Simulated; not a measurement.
# VSe2 (P-3m1): notebook

One crystal, VSe2, is run at these levels: PBE+D3(BJ); tasks: single point, equation of state.

All numbers are computed with an electronic-structure code; they aren't measurements. Logs are shortened: lines on timing, memory, paths and dates and some standing lists are left out, and cuts for length are marked.

## Step 1: Starting point

The structure is trigonal, space group P-3m1 (No. 164). The conventional cell has a = 3.355 Å, b = 3.355 Å, c = 6.134 Å, α = 90.00°, β = 90.00°, γ = 120.00°. Around Se (site symmetry 3m) lie 3 V at 2.47 Å. Around V (site symmetry -3m) lie 6 Se at 2.47 Å.

## Step 2: Single point, PBE+D3(BJ), collinear spin, ferromagnetic start, 18.74 Å³/atom (volume scaled by 0.94)

input.yaml

```yaml
crystal:
  lattice:
    - [3.2865113947, 0.0, 0.0]
    - [-1.6432556974, 2.8462023577, 0.0]
    - [0.0, 0.0, 6.0087811909]
  atoms:
    - { symbol: Se, position: [0.6666666667, 0.3333333333, 0.75] }
    - { symbol: Se, position: [0.3333333333, 0.6666666667, 0.25] }
    - { symbol: V, position: [0.0, 0.0, 0.0], spin: 2.0 }
hamiltonian:
  xc: pbe
  pseudopotentials: { kind: paw }
  dispersion: d3bj
magnetization:
  spin_polarized: true
kpoints:
  mp_grid: { grid: [9, 9, 5] }
scf:
  occupations: { method: fermi_dirac, width: 0.05 }
output:
  forces: true
  stress: true
  eigenvalues: true
  write_density: true
  write_potential: true
  elf: true
  volumetric_format: npy
```

Potentials or basis: built-in PAW.

On the command line:

```bash
> dft run input.yaml --threads 2 --pin off --max-ram 5120MiB --backend cpu --events-out ev --progress --plain --runs-dir out
```

Output:

```text
Warning: RAYON_NUM_THREADS=2 ignored (pool sized by the plan → 2); use --threads N
Engine: dft, aarch64-unknown-linux-gnu
Pseudopotentials: kind: paw
Pseudopotential: Se, paw, valence charge 16, recommended cutoff 420 eV (normal), Se.paw
Pseudopotential: V, paw, valence charge 13, recommended cutoff 420 eV (normal), V.paw
Functional definition: PBE
  parameter kappa = 0.804
  parameter beta = 0.06672455060314922
  exchange = pbe_x(kappa = kappa, mu = beta*pi^2/3)
  correlation = pbe_c(beta = beta)
Crystal: 3 atoms, lattice volume = 56.207 Å³
Basis set: ecut = 420 eV, 1125 PW (Γ), exchange–correlation on 48×48×90 points (8 copies of the dense FFT grid, shifted against one another)
Bands: 29, of which v1, the nominal top of the filled ones, is band 23 counted from 1 (22 counted from 0)
Symmetry: 12 space group operations
Space group: P-3m1 (ITA 164), of the structure as read, at distance tolerance 3.8e-5 Å
Magnetic group: BNS 164.85 (UNI 1315), of the structure as read, at distance tolerance 3.8e-5 Å
k-points: 50 of 405
Non-local potential: Se, projectors of the file, l = 0: 2, l = 1: 2, l = 2: 3, l = 3: 1
Non-local potential: V, projectors of the file, l = 0: 3, l = 1: 2, l = 2: 3, l = 3: 1
PAW form: soft (Blöchl's): semilocal exchange-correlation on the pseudo side does not see the compensation charge
PAW one-centre angular grid: Se, 590 points (default); XC on 64 Gauss nodes
PAW one-centre angular grid: V, 590 points (default); XC on 64 Gauss nodes
Initial density: superposition of atomic densities (chi_scale 0.1, normalization cell, long waves kept (reshape's long-wave potential 0.06 eV rms))
Starting moments: Σ|m| = 2 μB on 1 of 3 sites
Initial wavefunctions: pseudopotential atomic-orbital guess
Functional: x = pbe(κ = 0.804, μ = 0.2195149727645171), c = pbe(β = 0.06672455060314922)
SCF iter   1: F=—  HF=-13854.367693 eV  |F-HF|=—  |Δ(HF+E_count)|=         —  Δρ=5.81e-2 (↑3.76e-2 ↓5.81e-2)  dr2=5.60e0  dr2_m=8.95e-1  M=0.739 μB ∫|m|=0.930 μB  β_m=0.30  ethr=3.10e-3  ⟨swp⟩=5.8  Hψ=10931  notcnv=0
Mixer restart at iter 1: flushing history
preconditioner: auto → Kerker (q_TF=auto, 2.629 Å⁻¹)  [metal: Δε(μ)=0.034 eV  Ē_g=9.122 eV  σ=0.050 eV  W_gap=0.17  n_scr=22 (ndim 8)  ℏωp=20.4 eV  f_vac=0.011  D(μ)=1.85/eV (n_scr^D=10)]
spin=Collinear: Kerker preconditioning applied to the charge; magnetization (m = ρ↑ − ρ↓) channel mixes plain (no charge-response kernel on spin).
SCF iter   2: F=—  HF=-13854.464099 eV  |F-HF|=—  |Δ(HF+E_count)|=   9.64e-2  Δρ=4.49e-2 (↑2.73e-2 ↓4.49e-2)  dr2=4.44e0  dr2_m=4.74e-1  M=0.712 μB ∫|m|=0.906 μB  β_m=0.63  ethr=3.10e-3  ⟨swp⟩=2.0  Hψ=4248  notcnv=0  defer=48
SCF iter   3: F=—  HF=-13853.685154 eV  |F-HF|=—  |Δ(HF+E_count)|=   7.79e-1  Δρ=1.09e-2 (↑1.09e-2 ↓8.79e-3)  dr2=3.98e-1  dr2_m=2.32e-3  M=0.521 μB ∫|m|=0.667 μB  β_m=0.70  ethr=3.10e-3  ⟨swp⟩=3.8  Hψ=5105  notcnv=0  defer=49
SCF iter   4: F=—  HF=-13853.842878 eV  |F-HF|=—  |Δ(HF+E_count)|=   1.58e-1  Δρ=5.20e-3 (↑5.19e-3 ↓5.20e-3)  dr2=1.02e-1  dr2_m=3.10e-4  M=0.501 μB ∫|m|=0.629 μB  β_m=0.85  ethr=8.84e-4  ⟨swp⟩=3.1  Hψ=5661  notcnv=0  defer=39
SCF iter   5: F=—  HF=-13853.905195 eV  |F-HF|=—  |Δ(HF+E_count)|=   6.23e-2  Δρ=3.80e-3 (↑3.80e-3 ↓2.39e-3)  dr2=3.22e-2  dr2_m=4.67e-4  M=0.489 μB ∫|m|=0.609 μB  β_m=0.93  ethr=2.26e-4  ⟨swp⟩=2.1  Hψ=4095  notcnv=0  defer=39
SCF iter   6: F=—  HF=-13853.902388 eV  |F-HF|=—  |Δ(HF+E_count)|=   2.81e-3  Δρ=3.05e-3 (↑3.05e-3 ↓2.93e-3)  dr2=3.33e-2  dr2_m=4.90e-6  M=0.491 μB ∫|m|=0.610 μB  β_m=0.96  ethr=7.16e-5  ⟨swp⟩=2.5  Hψ=5998  notcnv=0  defer=37
SCF iter   7: F=—  HF=-13853.904120 eV  |F-HF|=—  |Δ(HF+E_count)|=   1.73e-3  Δρ=1.11e-3 (↑9.67e-4 ↓1.11e-3)  dr2=5.08e-3  dr2_m=4.19e-6  M=0.477 μB ∫|m|=0.591 μB  β_m=0.98  ethr=7.16e-5  ⟨swp⟩=2.0  Hψ=3827  notcnv=0  defer=36
SCF iter   8: F=—  HF=-13853.903900 eV  |F-HF|=—  |Δ(HF+E_count)|=   2.19e-4  Δρ=2.98e-4 (↑1.67e-4 ↓2.98e-4)  dr2=2.36e-4  dr2_m=6.12e-6  M=0.466 μB ∫|m|=0.576 μB  β_m=0.85  ethr=1.13e-5  ⟨swp⟩=2.0  Hψ=5416  notcnv=0  defer=36
SCF iter   9: F=—  HF=-13853.903866 eV  |F-HF|=—  |Δ(HF+E_count)|=   3.48e-5  Δρ=1.85e-4 (↑1.85e-4 ↓9.07e-5)  dr2=2.47e-5  dr2_m=6.31e-6  M=0.461 μB ∫|m|=0.570 μB  β_m=0.93  ethr=5.24e-7  ⟨swp⟩=2.0  Hψ=5063  notcnv=0  defer=36
SCF iter  10: F=—  HF=-13853.903885 eV  |F-HF|=—  |Δ(HF+E_count)|=   1.89e-5  Δρ=1.42e-4 (↑1.42e-4 ↓3.18e-5)  dr2=1.87e-5  dr2_m=3.15e-6  M=0.457 μB ∫|m|=0.565 μB  β_m=0.96  ethr=5.48e-8  ⟨swp⟩=2.0  Hψ=3707  notcnv=0  defer=36
SCF iter  11: F=—  HF=-13853.903885 eV  |F-HF|=—  |Δ(HF+E_count)|=   8.96e-7  Δρ=6.91e-5 (↑6.91e-5 ↓1.79e-5)  dr2=5.22e-6  dr2_m=4.77e-7  M=0.454 μB ∫|m|=0.561 μB  β_m=0.98  ethr=4.16e-8  ⟨swp⟩=2.0  Hψ=3423  notcnv=0  defer=36
SCF iter  12: F=—  HF=-13853.903886 eV  |F-HF|=—  |Δ(HF+E_count)|=   3.20e-7  Δρ=2.36e-5 (↑1.33e-5 ↓2.36e-5)  dr2=3.00e-7  dr2_m=1.50e-7  M=0.453 μB ∫|m|=0.559 μB  β_m=0.99  ethr=1.16e-8  ⟨swp⟩=2.0  Hψ=3728  notcnv=0  defer=36
SCF iter  13: F=—  HF=-13853.903886 eV  |F-HF|=—  |Δ(HF+E_count)|=   2.48e-7  Δρ=7.06e-6 (↑7.06e-6 ↓5.00e-6)  dr2=7.32e-8  dr2_m=1.05e-9  M=0.451 μB ∫|m|=0.557 μB  β_m=0.97  ethr=6.67e-10  ⟨swp⟩=2.0  Hψ=5198  notcnv=0  defer=36
SCF iter  14: F=—  HF=-13853.903886 eV  |F-HF|=—  |Δ(HF+E_count)|=   9.82e-9  Δρ=6.05e-6 (↑6.05e-6 ↓2.71e-6)  dr2=5.63e-8  dr2_m=1.88e-9  M=0.451 μB ∫|m|=0.557 μB  β_m=0.91  ethr=1.63e-10  ⟨swp⟩=2.0  Hψ=5184  notcnv=0  defer=36
SCF iter  15: F=—  HF=-13853.903886 eV  |F-HF|=—  |Δ(HF+E_count)|=  8.13e-10  Δρ=1.80e-6 (↑1.80e-6 ↓8.01e-7)  dr2=5.17e-9  dr2_m=2.32e-10  M=0.451 μB ∫|m|=0.557 μB  β_m=0.95  ethr=1.25e-10  ⟨swp⟩=1.9  Hψ=3193  notcnv=0  defer=36
SCF iter  16: F=-13853.903886 eV  HF=-13853.903886 eV  |F-HF|=5.20e-10  |Δ(HF+E_count)|=   1.22e-9  Δρ=5.18e-7 (↑5.18e-7 ↓5.09e-7)  dr2=8.69e-10  dr2_m=4.62e-13  M=0.451 μB ∫|m|=0.557 μB  ethr=1.15e-11  ⟨swp⟩=6.5  Hψ=14713  notcnv=0
SCF 1 converged in 16 iterations: F = -13853.903886 eV  dr2 = 8.69e-10
SCF converged after 16 iterations
Magnetization: 0.4511 μB (22.7255 up, 22.2745 down)
Absolute magnetization: 0.5557 μB (∫|ρ↑−ρ↓|, with the PAW one-centre terms)
Spin contamination: 0.0094 ħ² per cell (⟨S²⟩ above its minimum at these occupations)
Per-site moments (μB) at R_I (Å): [(-0.013660800763475776, 0.9982991262131373), (-0.013660800763475941, 0.9982991262131373), (0.405703754290317, 0.9982991262131373)]
Free energy (F): -13853.903886 eV
Harris-Foulkes:  -13853.903886 eV  (|F-HF|=5.20e-10)
Internal energy: -13853.886438 eV  (E = F + TS)
E sigma→0 (E₀):  -13853.895162 eV
Entropy (-TS):   -0.017448 eV (-5.816 meV/atom)
Fermi energy:    11.869815 eV
--- Per-component energies (eV) ---
  E_band       = -874.825425
  E_kinetic    = 577.926076
  E_local      = -5897.594606  (includes V_loc(G=0)·N_el)
  E_nonlocal   = -1236.976795
  E_hartree    = 2903.156902
  E_xc         = -341.164149
  E_vxc        = -364.846739  (∫ρ·V_xc dr)
  E_paw        = -4935.292641  (= ΣΔE_a)
  E_vpaw       = 240.352717  (= ΣTr[D̂ρ^β])
  E_aug_tail   = -0.000932  (compensation charges beyond the density's cutoff)
  E_ewald      = -4922.532726
  E_disp       = -1.407568  (pairwise vdW)
  E_smearing   = -0.017448  (= −TS)
  E_closure    = 0.000000  (closes the sum)
  Σ components = -13853.903886   (vs F -13853.903886, Δ=0.00e0)
--- Forces (eV/Å), atoms counted from 1 ---
  atom   1  Se    -0.00000000     0.00000000    -1.15083124
  atom   2  Se    -0.00000000    -0.00000000     1.15083124
  atom   3  V      0.00000000    -0.00000000     0.00000000
  max |Σ_I F_I| component: 6.94e-18 eV/Å
--- Stress (GPa, compression-positive) ---
        4.103500       0.000000       0.000000
        0.000000       4.103500      -0.000000
       -0.000000      -0.000000       8.366173
  P = ⅓ Tr σ = 5.5244 GPa (55.244 kbar)
--- Band table (eV; the first three rows and the last of 100) ---
  k-point 0 ↑: bands = ["-52.9697", "-35.9123", "-35.9123", "-35.9115", "-35.9115", "-35.8777", "-35.8777", "-35.8771", "-35.8771", "-35.8616", "-35.8607", "-26.8288", "-26.8288", "-26.7759", "-3.2019", "-1.5879", "5.4506", "9.1586", "9.1586", "11.4686", "11.4686", "11.4764", "11.5542", "12.8253", "12.8253", "15.3407", "15.3407", "18.2847", "18.6720"]
  k-point 1 ↑: bands = ["-52.9697", "-35.9123", "-35.9123", "-35.9114", "-35.9114", "-35.8776", "-35.8776", "-35.8772", "-35.8772", "-35.8615", "-35.8608", "-26.8288", "-26.8288", "-26.7759", "-3.1092", "-1.7551", "5.8430", "9.1687", "9.1687", "10.3047", "11.4658", "11.4658", "12.1399", "12.7593", "12.7593", "15.4396", "15.4396", "18.3413", "19.4061"]
  k-point 2 ↑: bands = ["-52.9697", "-35.9123", "-35.9123", "-35.9114", "-35.9114", "-35.8775", "-35.8775", "-35.8773", "-35.8773", "-35.8613", "-35.8610", "-26.8288", "-26.8288", "-26.7759", "-2.8954", "-2.0820", "6.7732", "8.9045", "9.1853", "9.1853", "11.4613", "11.4613", "12.3459", "12.6593", "12.6593", "15.5954", "15.5954", "18.5418", "20.3976"]
  k-point 49 ↓: bands = ["-52.5171", "-35.9152", "-35.9140", "-35.9140", "-35.9136", "-35.8807", "-35.8807", "-35.8804", "-35.8791", "-35.8590", "-35.8590", "-26.4807", "-26.4807", "-26.2888", "-0.7234", "-0.7234", "6.7767", "6.7767", "7.1308", "8.1040", "9.1823", "9.1823", "12.8154", "12.8154", "12.8377", "15.0074", "15.0074", "19.0696", "19.0696"]
```

Wall time 7.9 s (2 threads of Arm Neoverse V2, shared host); peak memory 0.43 GiB.

Results:

- Free energy: -13853.9039 eV
- Pressure: 5.5 GPa
- Largest force: 1.151 eV/Å
- Band gap on the k mesh: none (metal or under the smearing width)
- Net moment: 0.45 μB per cell
- Absolute moment: 0.56 μB per cell
- Site moments: Se -0.01; V +0.41 μB

Caveat: forces of over 1 eV/Å show positions far from the minimum, so gaps and moduli don't describe the material at rest.

## Step 3: Single point, PBE+D3(BJ), collinear spin, ferromagnetic start, 19.13 Å³/atom (volume scaled by 0.96)

input.yaml: that of step 2 with these lines changed.

```diff
@@ -2,5 +2,5 @@
   lattice:
-    - [3.2865113947, 0.0, 0.0]
-    - [-1.6432556974, 2.8462023577, 0.0]
-    - [0.0, 0.0, 6.0087811909]
+    - [3.3096566038, 0.0, 0.0]
+    - [-1.6548283019, 2.8662466967, 0.0]
+    - [0.0, 0.0, 6.0510979456]
   atoms:
@@ -23,5 +23 @@
   eigenvalues: true
-  write_density: true
-  write_potential: true
-  elf: true
-  volumetric_format: npy
```

Potentials or basis: built-in PAW.

On the command line:

```bash
> dft run input.yaml --threads 2 --pin off --max-ram 5120MiB --backend cpu --events-out ev --progress --plain --runs-dir out
```

It took 6.4 s on 2 threads of Arm Neoverse V2, shared host; peak memory 0.42 GiB.

The run converged. Its results:

```
Free energy            : -13853.9369 eV
Pressure               : 3.3 GPa
Largest force          : 0.871 eV/Å
Band gap on the k mesh : none (metal or under the smearing width)
Net moment             : 0.58 μB per cell
Absolute moment        : 0.73 μB per cell
Site moments           : Se -0.02; V +0.53 μB
```

## Step 4: Single point, PBE+D3(BJ), collinear spin, ferromagnetic start, 19.53 Å³/atom (volume scaled by 0.98)

input.yaml: that of step 3 with these lines changed.

```diff
@@ -2,5 +2,5 @@
   lattice:
-    - [3.3096566038, 0.0, 0.0]
-    - [-1.6548283019, 2.8662466967, 0.0]
-    - [0.0, 0.0, 6.0510979456]
+    - [3.332482543, 0.0, 0.0]
+    - [-1.6662412715, 2.8860145399, 0.0]
+    - [0.0, 0.0, 6.0928309743]
   atoms:
@@ -23 +23,5 @@
   eigenvalues: true
+  write_density: true
+  write_potential: true
+  elf: true
+  volumetric_format: npy
```

On the command line:

```bash
> dft run input.yaml --threads 2 --pin off --max-ram 5120MiB --backend cpu --events-out ev --progress --plain --runs-dir out
```

It took 7 s on 2 threads of Arm Neoverse V2, shared host; peak memory 0.44 GiB.

Results (log left out):

```
Free energy            : -13853.9537 eV
Pressure               : 1.2 GPa
Largest force          : 0.610 eV/Å
Band gap on the k mesh : none (metal or under the smearing width)
Net moment             : 0.64 μB per cell
Absolute moment        : 0.82 μB per cell
Site moments           : Se -0.03; V +0.60 μB
```

## Step 5: Single point, PBE+D3(BJ), collinear spin, ferromagnetic start, 19.93 Å³/atom

input.yaml: that of step 4 with these lines changed.

```diff
@@ -2,5 +2,5 @@
   lattice:
-    - [3.332482543, 0.0, 0.0]
-    - [-1.6662412715, 2.8860145399, 0.0]
-    - [0.0, 0.0, 6.0928309743]
+    - [3.355, 0.0, 0.0]
+    - [-1.6775, 2.9055152297, 0.0]
+    - [0.0, 0.0, 6.134]
   atoms:
```

On the command line:

```bash
> dft run input.yaml --threads 2 --pin off --max-ram 5120MiB --backend cpu --events-out ev --progress --plain --runs-dir out
```

Wall time 7.3 s (2 threads of Arm Neoverse V2, shared host); peak memory 0.43 GiB.

The run converged. Its results:

| Property | Result |
| --- | --- |
| Free energy | -13853.9557 eV |
| Pressure | -0.7 GPa |
| Largest force | 0.368 eV/Å |
| Band gap on the k mesh | none (metal or under the smearing width) |
| Net moment | 0.68 μB per cell |
| Absolute moment | 0.91 μB per cell |
| Site moments | Se -0.04; V +0.66 μB |

## Step 6: Single point, PBE+D3(BJ), collinear spin, ferromagnetic start, 20.33 Å³/atom (volume scaled by 1.02)

input.yaml: that of step 5 with these lines changed.

```diff
@@ -2,5 +2,5 @@
   lattice:
-    - [3.355, 0.0, 0.0]
-    - [-1.6775, 2.9055152297, 0.0]
-    - [0.0, 0.0, 6.134]
+    - [3.3772191906, 0.0, 0.0]
+    - [-1.6886095953, 2.9247576132, 0.0]
+    - [0.0, 0.0, 6.1746237004]
   atoms:
@@ -23,5 +23 @@
   eigenvalues: true
-  write_density: true
-  write_potential: true
-  elf: true
-  volumetric_format: npy
```

Potentials or basis: built-in PAW.

On the command line:

```bash
> dft run input.yaml --threads 2 --pin off --max-ram 5120MiB --backend cpu --events-out ev --progress --plain --runs-dir out
```

Wall time 6.4 s (2 threads of Arm Neoverse V2, shared host); peak memory 0.44 GiB.

It converged, with:

| Item | Value |
| --- | --- |
| Free energy | -13853.9443 eV |
| Pressure | -2.4 GPa |
| Largest force | 0.143 eV/Å |
| Band gap on the k mesh | none (metal or under the smearing width) |
| Net moment | 0.72 μB per cell |
| Absolute moment | 0.98 μB per cell |
| Site moments | Se -0.04; V +0.71 μB |

## Step 7: Single point, PBE+D3(BJ), collinear spin, ferromagnetic start, 20.73 Å³/atom (volume scaled by 1.04)

input.yaml: that of step 6 with these lines changed.

```diff
@@ -2,5 +2,5 @@
   lattice:
-    - [3.3772191906, 0.0, 0.0]
-    - [-1.6886095953, 2.9247576132, 0.0]
-    - [0.0, 0.0, 6.1746237004]
+    - [3.3991497998, 0.0, 0.0]
+    - [-1.6995748999, 2.9437500779, 0.0]
+    - [0.0, 0.0, 6.214719783]
   atoms:
```

On the command line:

```bash
> dft run input.yaml --threads 2 --pin off --max-ram 5120MiB --backend cpu --events-out ev --progress --plain --runs-dir out
```

Run time: 6.4 s. Hardware: 2 threads of Arm Neoverse V2, shared host; peak memory 0.44 GiB.

Results (log left out):

```
Free energy            : -13853.9209 eV
Pressure               : -3.9 GPa
Largest force          : 0.066 eV/Å
Band gap on the k mesh : none (metal or under the smearing width)
Net moment             : 0.76 μB per cell
Absolute moment        : 1.06 μB per cell
Site moments           : Se -0.05; V +0.76 μB
```

## Step 8: Single point, PBE+D3(BJ), collinear spin, ferromagnetic start, 21.13 Å³/atom (volume scaled by 1.06)

input.yaml: that of step 7 with these lines changed.

```diff
@@ -2,5 +2,5 @@
   lattice:
-    - [3.3991497998, 0.0, 0.0]
-    - [-1.6995748999, 2.9437500779, 0.0]
-    - [0.0, 0.0, 6.214719783]
+    - [3.4208010192, 0.0, 0.0]
+    - [-1.7104005096, 2.9625005839, 0.0]
+    - [0.0, 0.0, 6.2543050527]
   atoms:
```

On the command line:

```bash
> dft run input.yaml --threads 2 --pin off --max-ram 5120MiB --backend cpu --events-out ev --progress --plain --runs-dir out
```

Wall time 6.7 s (2 threads of Arm Neoverse V2, shared host); peak memory 0.44 GiB.

It converged, with:

```yaml
Free_energy: -13853.8868 eV
Pressure: -5.2 GPa
Largest_force: 0.260 eV/Å
Band_gap_on_the_k_mesh: none (metal or under the smearing width)
Net_moment: 0.79 μB per cell
Absolute_moment: 1.13 μB per cell
Site_moments: Se -0.06; V +0.81 μB
```

## Step 9: Equation of state, PBE+D3(BJ), collinear spin, ferromagnetic start

Potentials or basis: built-in PAW.

This step only gathers the single runs of the series.

Results:

```yaml
Equilibrium_volume: 19.79 Å³/atom
Bulk_modulus_at_fixed_shape_and_positions: 92 GPa
Pressure_derivative_of_the_bulk_modulus: 4.1
```

Energy against volume, from the lowest point:
```tsv
volume (Å³/atom)	energy (meV/atom)
18.736	17.26
19.134	6.27
19.533	0.66
19.931	0.00
20.330	3.79
20.729	11.58
21.127	22.96
```

Caveat: the cell was scaled at fixed shape and fractional positions, which overstates the stiffness of a crystal with free parameters, most of all of layers and chains.
